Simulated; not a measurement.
# Ga2O3 (P1): notebook

One crystal, Ga2O3, is run at these levels: r2SCAN+D3(BJ), PBE; tasks: relaxation of cell and atoms, single point.

Program: an electronic-structure code. These are calculated values, not measurements. Logs are shortened: lines on timing, memory, paths and dates and some standing lists are left out, and cuts for length are marked.

## 1. The crystal as given

The typed cell holds 10 atoms: a = 5.194 Å, b = 5.408 Å, c = 5.506 Å, α = 56.08°, β = 53.68°, γ = 54.68°.

## 2. Relaxation of cell and atoms, r2SCAN+D3(BJ)

Contents of input.yaml:

```yaml
crystal:
  lattice:
    - [2.31792125, 1.25812645, 4.47426622]
    - [-2.55099343, 1.42869694, 4.54915012]
    - [0.0311823, -3.00436059, 4.61370793]
  atoms:
    - { symbol: Ga, position: [0.35532441, 0.35765176, 0.35486328] }
    - { symbol: Ga, position: [0.14258232, 0.14427422, 0.14809317] }
    - { symbol: Ga, position: [0.64684635, 0.64193288, 0.64522376] }
    - { symbol: Ga, position: [0.85928943, 0.85230765, 0.85449679] }
    - { symbol: O, position: [0.55159001, 0.94817659, 0.25058366] }
    - { symbol: O, position: [0.2498911, 0.55249629, 0.94857095] }
    - { symbol: O, position: [0.94469321, 0.25448621, 0.54970061] }
    - { symbol: O, position: [0.44761172, 0.05485042, 0.74694518] }
    - { symbol: O, position: [0.74921867, 0.44349733, 0.05594139] }
    - { symbol: O, position: [0.05295279, 0.75032667, 0.44558121] }
hamiltonian:
  xc: r2scan
  pseudopotentials: { kind: paw }
  dispersion: d3bj
kpoints:
  mp_grid: { grid: [7, 7, 6] }
scf:
  occupations: { method: fermi_dirac, width: 0.05 }
output:
  forces: true
  stress: true
  eigenvalues: true
relax:
  f_tol: 0.01
  max_steps: 40
  cell: { stress_tol: 0.05 }
```

Potentials or basis: built-in PAW.

Run with:

```console
dft run input.yaml --threads 4 --pin off --max-ram 11264MiB --backend cpu --events-out ev --progress --plain --runs-dir out
```

Log:

```text
Warning: the engine holds no damping parameters fitted to this dispersion correction and functional, so the run takes those fitted to r2scan beside the three-body term, which d3bj leaves out (hamiltonian.dispersion, under Limitations)
Warning: RAYON_NUM_THREADS=4 ignored (pool sized by the plan → 4); use --threads N
Engine: dft, x86_64-unknown-linux-gnu
Pseudopotentials: kind: paw
Pseudopotential: Ga, paw, valence charge 13, recommended cutoff 500 eV (meta_gga), Ga.paw
Pseudopotential: O, paw, valence charge 6, recommended cutoff 500 eV (meta_gga), O.paw
Functional definition: r2SCAN
  parameter k0 = 0.174
  parameter k1 = 0.065
  parameter a1 = 4.9479
  exchange = r2scan_x(k0 = k0, k1 = k1, a1 = a1)
  correlation = r2scan_c
Crystal: 10 atoms, lattice volume = 96.036 Å³
Basis set: ecut = 500 eV, 2443 PW (Γ), exchange–correlation on 160×160×180 points (64 copies of the dense FFT grid, shifted against one another)
Bands: 54, of which v1, the nominal top of the filled ones, is band 44 counted from 1 (43 counted from 0)
Symmetry: 1 space group operations
Space group: P1 (ITA 1), of the structure as read, at distance tolerance 4.6e-5 Å
k-points: 148 of 294 (time reversal used)
Non-local potential: Ga, projectors of the file, l = 0: 2, l = 1: 2, l = 2: 3, l = 3: 1
Non-local potential: O, projectors of the file, l = 0: 2, l = 1: 2, l = 2: 1
PAW form: soft (Blöchl's): semilocal exchange-correlation on the pseudo side does not see the compensation charge
PAW frozen core: Ga, regenerated for the run's functional (the file was generated under x = pbe(κ = 0.804, μ = 0.2195149727645171), c = pbe(β = 0.06672455060314922))
PAW frozen core: O, regenerated for the run's functional (the file was generated under x = pbe(κ = 0.804, μ = 0.2195149727645171), c = pbe(β = 0.06672455060314922))
PAW one-centre angular grid: Ga, 590 points (default); XC on 160 Gauss nodes
PAW one-centre angular grid: O, 302 points (default); XC on 160 Gauss nodes
Initial density: superposition of atomic densities (neutral atoms: chi_scale 0, normalization atom), corrected by the library's trained network
Initial wavefunctions: pseudopotential atomic-orbital guess
Functional: x = r2scan, c = r2scan; τ floored in thin density (d = 2e-4 eV/Å³)
SCF iter   1: F=—  HF=-18578.053299 eV  |F-HF|=—  |Δ(HF+E_count)|=         —  Δρ=1.46e-2  dr2=9.07e-2  dr2_τ=4.02e-1  ethr=1.77e-3  ⟨swp⟩=5.9  Hψ=29612  notcnv=0  defer=82
preconditioner: auto → Resta (q_TF=auto, 2.689 Å⁻¹)  ε∞=4.4  [insulator: Δε(μ)=3.335 eV  Ē_g=19.417 eV  σ=0.050 eV  W_gap=1.00  n_scr=26 (ndim 8)  ℏωp=35.5 eV  f_vac=0.017  D(μ)=0.00/eV (n_scr^D=0)  ε∞_Penn≈4.4]
SCF iter   2: F=—  HF=-18578.257955 eV  |F-HF|=—  |Δ(HF+E_count)|=   2.05e-1  Δρ=7.50e-3  dr2=3.05e-2  dr2_τ=1.03e-3  ethr=1.03e-4  ⟨swp⟩=2.2  Hψ=16712  notcnv=0  defer=637
SCF iter   3: F=—  HF=-18578.257489 eV  |F-HF|=—  |Δ(HF+E_count)|=   4.66e-4  Δρ=3.82e-3  dr2=4.58e-3  dr2_τ=6.70e-4  ethr=3.47e-5  ⟨swp⟩=3.0  Hψ=14590  notcnv=0  defer=637
SCF iter   4: F=—  HF=-18578.256902 eV  |F-HF|=—  |Δ(HF+E_count)|=   5.87e-4  Δρ=6.02e-4  dr2=1.81e-4  dr2_τ=5.78e-5  ethr=5.20e-6  ⟨swp⟩=2.5  Hψ=13640  notcnv=0  defer=637
SCF iter   5: F=—  HF=-18578.256969 eV  |F-HF|=—  |Δ(HF+E_count)|=   6.66e-5  Δρ=1.48e-4  dr2=1.09e-5  dr2_τ=1.55e-6  ethr=2.05e-7  ⟨swp⟩=2.4  Hψ=13511  notcnv=0  defer=637
SCF iter   6: F=—  HF=-18578.257073 eV  |F-HF|=—  |Δ(HF+E_count)|=   1.04e-4  Δρ=5.10e-5  dr2=1.93e-6  dr2_τ=3.05e-7  ethr=1.24e-8  ⟨swp⟩=2.0  Hψ=13867  notcnv=0  defer=637
SCF iter   7: F=—  HF=-18578.257072 eV  |F-HF|=—  |Δ(HF+E_count)|=   3.66e-7  Δρ=1.48e-5  dr2=1.79e-7  dr2_τ=2.28e-8  ethr=2.20e-9  ⟨swp⟩=2.0  Hψ=13579  notcnv=0  defer=637
SCF iter   8: F=-18578.257072 eV  HF=-18578.257072 eV  |F-HF|=1.21e-9  |Δ(HF+E_count)|=   4.91e-8  Δρ=3.88e-6  dr2=1.70e-8  dr2_τ=6.02e-10  ethr=1.14e-10  ⟨swp⟩=10.2  Hψ=35129  notcnv=0
SCF 1 converged in 8 iterations: F = -18578.257072 eV  dr2 = 1.70e-8
relax step   1: F+E_penalty+E_count = -18578.25707241 eV  Δ(F+E_penalty+E_count) = +0.000e0 eV  max|allowed force component| = 7.649e-1 eV/Å  Δτ_max = 0.0000 Å  P = +1.031 GPa  Ω = 96.036 Å³  (8 SCF iters, dr2 threshold 1.00e-7 eV, accepted)
Crystal: 10 atoms, lattice volume = 96.007 Å³
Basis set: ecut = 500 eV, 2433 PW (Γ), exchange–correlation on 160×160×180 points (64 copies of the dense FFT grid, shifted against one another)
Initial density: handed on by an earlier stage of this run
Initial wavefunctions: those handed on with the density
iter 1 solved again at ethr=4.05e-5 eV; its pass at ethr=3.10e-3 eV (dr2=3.56e-2 eV) is discarded
SCF iter   1: F=—  HF=-18578.560665 eV  |F-HF|=—  |Δ(HF+E_count)|=         —  Δρ=1.02e-2  dr2=3.69e-2  dr2_τ=4.34e-1  ethr=4.05e-5  ⟨swp⟩=2.8  Hψ=45037  notcnv=0
preconditioner: auto → Resta (q_TF=auto, 2.689 Å⁻¹)  ε∞=4.4  [insulator: Δε(μ)=3.536 eV  Ē_g=19.342 eV  σ=0.050 eV  W_gap=1.00  n_scr=26 (ndim 8)  ℏωp=35.6 eV  f_vac=0.014  D(μ)=0.00/eV (n_scr^D=0)  ε∞_Penn≈4.4]
SCF iter   2: F=—  HF=-18578.593465 eV  |F-HF|=—  |Δ(HF+E_count)|=   3.28e-2  Δρ=5.73e-3  dr2=1.26e-2  dr2_τ=4.71e-4  ethr=4.05e-5  ⟨swp⟩=2.0  Hψ=15991  notcnv=0
SCF iter   3: F=—  HF=-18578.594125 eV  |F-HF|=—  |Δ(HF+E_count)|=   6.60e-4  Δρ=1.13e-3  dr2=7.58e-4  dr2_τ=1.61e-4  ethr=1.44e-5  ⟨swp⟩=2.1  Hψ=15901  notcnv=0
[... 37 lines left out ...]
SCF iter   5: F=—  HF=-18578.691913 eV  |F-HF|=—  |Δ(HF+E_count)|=   6.54e-9  Δρ=9.13e-7  dr2=4.63e-10  dr2_τ=9.74e-11  ethr=3.96e-12  ⟨swp⟩=2.0  Hψ=14504  notcnv=0
SCF iter   6: F=-18578.691913 eV  HF=-18578.691913 eV  |F-HF|=1.46e-11  |Δ(HF+E_count)|=  1.71e-10  Δρ=2.73e-7  dr2=4.74e-11  dr2_τ=1.11e-11  ethr=1.00e-12  ⟨swp⟩=5.3  Hψ=29760  notcnv=0
SCF 5 converged in 6 iterations: F = -18578.691913 eV  dr2 = 4.74e-11
relax step   5: F+E_penalty+E_count = -18578.69191346 eV  Δ(F+E_penalty+E_count) = +1.204e-6 eV  max|allowed force component| = 1.967e-3 eV/Å  Δτ_max = 0.0000 Å  P = +0.008 GPa  Ω = 95.696 Å³  stress off target by 3.00e-2 GPa  SCF on the basis re-selected at this cell (its energy is not comparable with the rows above)  (6 SCF iters)
basis re-selected at this cell: Δ(F+E_penalty+E_count) = +1.204e-6 eV, ΔP = +0.009 GPa vs the last step (what re-selecting the basis moved, of the pressure what is left beyond the Pulay correction that the steps carried, after the strain that the cell walked since its last selection, with what the two solves' SCF thresholds leave and, on support functions, any second-order correction that the steps lacked; it is no measure of the basis error at this ecutwfc). The dense FFT grid was sized anew with the basis: this SCF ran on 40×40×40 points, the steps before it on 40×40×45, so part of this shift can come from that change (see relax.cell in the input reference). This SCF's stress stands 3.00e-2 GPa from its target on what of the cell is left free (relax.cell.stress_tol is 5.00e-2 GPa) and its largest allowed force component is 1.97e-3 eV/Å (relax.f_tol is 1.00e-2 eV/Å): within both
SCF converged after 6 iterations
Free energy (F): -18578.691913 eV
Harris-Foulkes:  -18578.691913 eV  (|F-HF|=1.46e-11)
Internal energy: -18578.691913 eV  (E = F + TS)
E sigma→0 (E₀):  -18578.691913 eV
Fermi energy:    10.809189 eV
--- Per-component energies (eV) ---
  E_band       = -38.204729
  E_kinetic    = 1529.904822
  E_local      = -8500.038113  (includes V_loc(G=0)·N_el)
  E_nonlocal   = 2033.228258
  E_hartree    = 3856.794692
  E_xc         = -685.225066
  E_vxc        = -864.347187  (∫ρ·V_xc dr)
  E_paw        = -9022.428620  (= ΣΔE_a)
  E_vpaw       = -2001.689882  (= ΣTr[D̂ρ^β])
  E_aug_tail   = 0.005808  (compensation charges beyond the density's cutoff)
  E_vtau       = 51.142472  (kinetic-family band-sum trace: ∫τ·v_τ [+ j·A + Jᵃ·Aᵃ] dr)
  E_ewald      = -7787.098441
  E_disp       = -1.031328  (pairwise vdW)
  E_core_change = -2.803925  (= ΣΔE_core)
  E_smearing   = -0.000000  (= −TS)
  E_closure    = 0.000000  (closes the sum)
  Σ components = -18578.691913   (vs F -18578.691913, Δ=0.00e0)
--- Forces (eV/Å), atoms counted from 1 ---
  atom   1  Ga    -0.00036718     0.00037576     0.00196718
  atom   2  Ga    -0.00033542    -0.00123068     0.00062894
  atom   3  Ga     0.00135454     0.00011676    -0.00107112
  atom   4  Ga     0.00044251     0.00021950     0.00025396
  atom   5  O      0.00110295     0.00031406    -0.00062253
  atom   6  O     -0.00119921     0.00157001    -0.00059030
  atom   7  O     -0.00023553    -0.00079695    -0.00147162
  atom   8  O     -0.00162515    -0.00154505     0.00022286
  atom   9  O      0.00187278    -0.00050714     0.00027898
  atom  10  O     -0.00101006     0.00148366     0.00040338
  max |Σ_I F_I| component: 2.66e-7 eV/Å
--- Stress (GPa, compression-positive) ---
        0.004991       0.008382       0.013828
        0.008382       0.007383       0.010338
        0.013828       0.010338       0.010948
  P = ⅓ Tr σ = 0.0078 GPa (0.078 kbar)
--- Band table (eV; the first three rows and the last of 148) ---
  k-point 0: bands = ["-11.0609", "-9.0668", "-9.0666", "-9.0584", "-9.0301", "-9.0294", "-4.1039", "-4.1037", "-4.0161", "-4.0160", "-3.9083", "-3.8831", "-3.8328", "-3.8327", "-3.7994", "-3.7994", "-3.7420", "-3.7420", "-3.6845", "-3.6642", "-3.6615", "-3.6614", "-3.4549", "-3.4545", "-2.8677", "-2.8671", "1.6825", "2.3839", "3.5671", "3.5675", "4.5973", "5.0079", "5.2396", "5.2397", "5.5380", "7.9110", "7.9119", "8.3561", "8.3569", "8.6007", "8.6034", "8.6038", "8.6563", "8.6567", "12.5513", "16.5273", "16.6450", "18.7863", "20.1127", "20.1161", "20.3002", "20.7868", "21.1014", "21.1036"]
  k-point 1: bands = ["-10.9360", "-9.2121", "-9.0813", "-9.0799", "-9.0342", "-9.0195", "-4.0866", "-4.0845", "-4.0063", "-4.0007", "-3.9109", "-3.8871", "-3.8276", "-3.8262", "-3.8110", "-3.8084", "-3.7535", "-3.7479", "-3.6801", "-3.6676", "-3.6598", "-3.6298", "-3.4829", "-3.4508", "-2.9808", "-2.9044", "1.8448", "2.3265", "3.2067", "4.0911", "4.2538", "5.0524", "5.5810", "5.8880", "6.1563", "7.1778", "7.7880", "7.8881", "8.1481", "8.3398", "8.3880", "8.4893", "8.7266", "8.8382", "13.3636", "16.4234", "17.0138", "18.4085", "19.2007", "19.7772", "20.8425", "20.8838", "21.6042", "21.7214"]
  k-point 2: bands = ["-10.5867", "-9.5853", "-9.1165", "-9.1122", "-9.0381", "-9.0292", "-4.0491", "-4.0339", "-3.9811", "-3.9722", "-3.9182", "-3.8963", "-3.8529", "-3.8464", "-3.8083", "-3.8065", "-3.7675", "-3.7543", "-3.7048", "-3.6707", "-3.6575", "-3.5696", "-3.4802", "-3.4284", "-3.1875", "-3.0340", "2.1442", "2.6474", "2.6968", "4.1556", "4.8392", "5.5664", "5.6922", "6.3601", "6.7314", "6.8783", "7.2336", "7.2434", "7.9240", "7.9615", "8.1749", "8.2660", "8.7142", "8.8556", "14.8779", "16.2963", "16.9804", "17.6019", "19.1056", "19.3707", "20.7276", "21.3174", "21.5424", "22.0387"]
  k-point 147: bands = ["-10.1596", "-9.9394", "-9.2057", "-9.1354", "-9.1143", "-8.9836", "-4.0502", "-3.9981", "-3.9836", "-3.9413", "-3.9139", "-3.9062", "-3.8958", "-3.8780", "-3.8174", "-3.7931", "-3.7709", "-3.7554", "-3.6908", "-3.6629", "-3.6548", "-3.6459", "-3.5275", "-3.4385", "-3.2040", "-3.0173", "2.3455", "2.7020", "3.4261", "3.9062", "5.0501", "5.1309", "5.8489", "6.2928", "6.7678", "6.9498", "7.0184", "7.3701", "7.7597", "7.8793", "7.9994", "8.3257", "8.5296", "8.7044", "16.0985", "16.2868", "16.8343", "17.0316", "18.9515", "19.8821", "20.1156", "21.0456", "21.6561", "21.7418"]
--- Relaxed structure (4 steps of the walk, 4 accepted, 1 SCFs on fresh bases) ---
  F+E_penalty+E_count = -18578.69191346 eV   max|allowed force component| = 1.967e-3 eV/Å   (the final SCF, on the basis selected at the relaxed cell)
  cell:  # Å, volume = 95.6962 Å³
    - [2.486430504016837, 1.4353068024488513, 4.466985023285439]
    - [-2.487170386147225, 1.435429669667594, 4.467290966726668]
    - [-0.00025722463764107917, -2.871742513298923, 4.467398253118898]
  atoms:
    - { symbol: Ga, position: [0.35538183155404784, 0.3553893714380188, 0.3554195057138831] }
    - { symbol: Ga, position: [0.1445884716363152, 0.1445743003460572, 0.14454217891725704] }
    - { symbol: Ga, position: [0.6445859113949761, 0.6446112052145118, 0.644580410867045] }
    - { symbol: Ga, position: [0.8554101987581039, 0.8554260685077368, 0.8554271215165831] }
    - { symbol: O, position: [0.5536107580218477, 0.9463939836113485, 0.25000186582339673] }
    - { symbol: O, position: [0.24999887269802923, 0.553593608928134, 0.9464045026107744] }
    - { symbol: O, position: [0.9463880455702595, 0.25001574858191417, 0.5536330847829373] }
    - { symbol: O, position: [0.4464202711229033, 0.05361301756399589, 0.749971482609352] }
    - { symbol: O, position: [0.7499750439169008, 0.4464114537165522, 0.05362518284826573] }
    - { symbol: O, position: [0.0536406053266173, 0.749971262091731, 0.44639466431050534] }
```

It took 3 min on 4 threads of Intel Xeon Platinum 8259CL at 2.50GHz (Skylake/Cascade Lake), shared host; peak memory 1.3 GiB.

Results:

```
Free energy                            : -18578.6919 eV
Relaxed volume                         : 9.57 Å³/atom
Relaxed cell                           : a = 5.310 Å, b = 5.311 Å, c = 5.311 Å, α = 55.84°, β = 55.84°, γ = 55.85°
Space group after relaxing (to 0.05 Å) : R-3c (No. 167)
Energy gained by relaxing              : 43.5 meV/atom
Ionic steps                            : 5
Pressure after relaxing                : 0.0 GPa
Band gap on the k mesh                 : 3.64 eV, indirect (least direct gap 3.89 eV)
```

Forces on the atoms (eV/Å):
```
Ga   0.000  0.000  0.002
Ga   0.000 -0.001  0.001
Ga   0.001  0.000 -0.001
Ga   0.000  0.000  0.000
O    0.001  0.000 -0.001
O   -0.001  0.002 -0.001
O    0.000 -0.001 -0.001
O   -0.002 -0.002  0.000
O    0.002 -0.001  0.000
O   -0.001  0.001  0.000
```

The path:
```
step  energy change (eV)  largest force (eV/Å)  volume (Å³)
   1              0.0000                0.9836        96.04
   2             -0.3376                0.6870        96.01
   3             -0.4343                0.0121        95.69
   4             -0.4348                0.0022        95.70
   5             -0.4348                0.0023        95.70
```

Final structure:
```xyz
10
Lattice="2.4864 1.4353 4.4670 -2.4872 1.4354 4.4673 -0.0003 -2.8717 4.4674" Properties=species:S:1:pos:R:3 pbc="T T T"
Ga   -0.0004   -0.0005    4.7629
Ga   -0.0001    0.0000    1.9375
Ga   -0.0007   -0.0006    8.6386
Ga   -0.0009   -0.0009   11.4641
O    -0.9774    1.4351    7.8176
O    -0.7555   -1.5644    7.8178
O     1.7312    0.1273    7.8177
O     0.9765   -1.4360    5.5841
O     0.7544    1.5632    5.5839
O    -1.7320   -0.1284    5.5842
```

Caveat: odd divisions of the mesh miss points on the zone boundary, where band edges often lie, so the gap on the mesh can be too wide; the plane-wave basis is chosen anew once the cell has moved, so the energies of steps on either side of that aren't comparable; the PAW data sets come from PBE, with cores solved anew for the run's functional, which leaves a small shift of forces and pressure; the dispersion damping was fitted for another functional or another form of the correction.

## 3. Single point, PBE

Edit input.yaml of step 2 so:

```diff
@@ -17,5 +17,4 @@
 hamiltonian:
-  xc: r2scan
+  xc: pbe
   pseudopotentials: { kind: paw }
-  dispersion: d3bj
 kpoints:
@@ -24,2 +23,4 @@
   occupations: { method: fermi_dirac, width: 0.05 }
+basis:
+  ecutwfc: "350 eV"
 output:
@@ -28,5 +29 @@
   eigenvalues: true
-relax:
-  f_tol: 0.01
-  max_steps: 40
-  cell: { stress_tol: 0.05 }
```

Potentials or basis: built-in PAW.

Run with:

```console
dft run input.yaml --threads 4 --pin off --max-ram 11264MiB --backend cpu --events-out ev --progress --plain --runs-dir out
```

Wall time 17 s (4 threads of Intel Xeon Platinum 8259CL at 2.50GHz (Skylake/Cascade Lake), shared host); peak memory 0.75 GiB.

The run converged. Its results:

```
Free energy            : -18538.6905 eV
Pressure               : 11.9 GPa
Largest force          : 0.999 eV/Å
Band gap on the k mesh : 2.66 eV, indirect (least direct gap 2.84 eV)
```

Forces on the atoms (eV/Å):
```
Ga   0.528 -0.787 -0.313
Ga   0.227  0.034  0.063
Ga  -0.784  0.553  0.146
Ga  -0.425  0.177 -0.078
O    0.313  0.133 -0.015
O   -0.084 -0.182 -0.168
O    0.187 -0.248 -0.173
O   -0.146 -0.328  0.020
O    0.074  0.719  0.299
O    0.108 -0.071  0.220
```

Stress tensor (GPa, compression positive):
```
19.24  9.91  3.75
 9.91  9.98  5.74
 3.75  5.74  6.58
```

Levels at points of the mesh, in eV from the valence-band top:
| k point | band 40 | band 41 | band 42 | band 43 | band 44 | band 45 | band 46 | band 47 | band 48 | band 49 |
| --- | --- | --- | --- | --- | --- | --- | --- | --- | --- | --- |
| (0.00, 0.00, 0.00) | -0.65 | -0.57 | -0.52 | -0.23 | -0.19 | 2.66 | 6.50 | 6.73 | 8.90 | 9.32 |
| (0.00, 0.00, -0.50) | -1.41 | -1.29 | -1.14 | -0.34 | -0.20 | 6.11 | 6.42 | 6.51 | 6.67 | 9.42 |

Caveat: odd divisions of the mesh miss points on the zone boundary, where band edges often lie, so the gap on the mesh can be too wide; the pressure holds a Pulay correction of +7.9 GPa for the finite cutoff; the cutoff lies under the one recommended for these potentials. PBE gaps usually lie below the measured ones, often by a third to a half.

## 4. Single point, PBE

Edit input.yaml of step 3 so:

```diff
@@ -20,7 +20,5 @@
 kpoints:
-  mp_grid: { grid: [7, 7, 6] }
+  mp_grid: { grid: [9, 9, 9] }
 scf:
   occupations: { method: fermi_dirac, width: 0.05 }
-basis:
-  ecutwfc: "350 eV"
 output:
```

Run with:

```console
dft run input.yaml --threads 4 --pin off --max-ram 11264MiB --backend cpu --events-out ev --progress --plain --runs-dir out
```

Wall time 45 s (4 threads of Intel Xeon Platinum 8259CL at 2.50GHz (Skylake/Cascade Lake), shared host); peak memory 1.5 GiB.

It converged, with:

```yaml
Free_energy: -18539.2460 eV
Pressure: 12.2 GPa
Largest_force: 0.976 eV/Å
Band_gap_on_the_k_mesh: 2.67 eV, indirect (least direct gap 2.85 eV)
```

Forces in eV/Å, atoms in the order of the input:
```
Ga   0.528 -0.762 -0.304
Ga   0.220  0.036  0.055
Ga  -0.778  0.531  0.140
Ga  -0.414  0.174 -0.075
O    0.334  0.142 -0.008
O   -0.085 -0.170 -0.157
O    0.164 -0.265 -0.179
O   -0.162 -0.336  0.014
O    0.070  0.706  0.286
O    0.125 -0.055  0.227
```

Stress tensor (GPa, compression positive):
```
19.52  9.86  3.79
 9.86 10.31  5.77
 3.79  5.77  6.63
```

Levels at points of the mesh, in eV from the valence-band top:
```
           k point  band 42  band 43  band 44  band 45  band 46  band 47
(0.00, 0.00, 0.00)    -0.52    -0.24    -0.18     2.67     6.50     6.73
```

Caveat: odd divisions of the mesh miss points on the zone boundary, where band edges often lie, so the gap on the mesh can be too wide; the pressure holds a Pulay correction of +0.9 GPa for the finite cutoff. A k mesh can miss the band edges.

## 5. The runs side by side

| task | level | cell | k mesh | cutoff (eV) | gap on the mesh (eV) | pressure (GPa) | largest force (eV/Å) |
| --- | --- | --- | --- | --- | --- | --- | --- |
| relaxation of cell and atoms | r2SCAN+D3(BJ) | relaxed | 7 × 7 × 6 | 500 | 3.64 | 0.0 | - |
| single point | PBE | as given | 7 × 7 × 6 | 350 | 2.66 | 11.9 | 1.00 |
| single point | PBE | as given | 9 × 9 × 9 | 420 | 2.67 | 12.2 | 0.98 |

Alike in all rows: potentials or basis built-in PAW; no spin polarisation; smearing fermi-dirac 0.05 eV.

Caveats: odd divisions of the mesh miss points on the zone boundary, where band edges often lie, so the gap on the mesh can be too wide; the plane-wave basis is chosen anew once the cell has moved, so the energies of steps on either side of that aren't comparable (some runs); the PAW data sets come from PBE, with cores solved anew for the run's functional, which leaves a small shift of forces and pressure (some runs); the dispersion damping was fitted for another functional or another form of the correction (some runs); the pressure holds a Pulay correction of +7.9 GPa for the finite cutoff (some runs); the cutoff lies under the one recommended for these potentials (some runs).

Absolute energies hang on the potentials; compare differences alone.
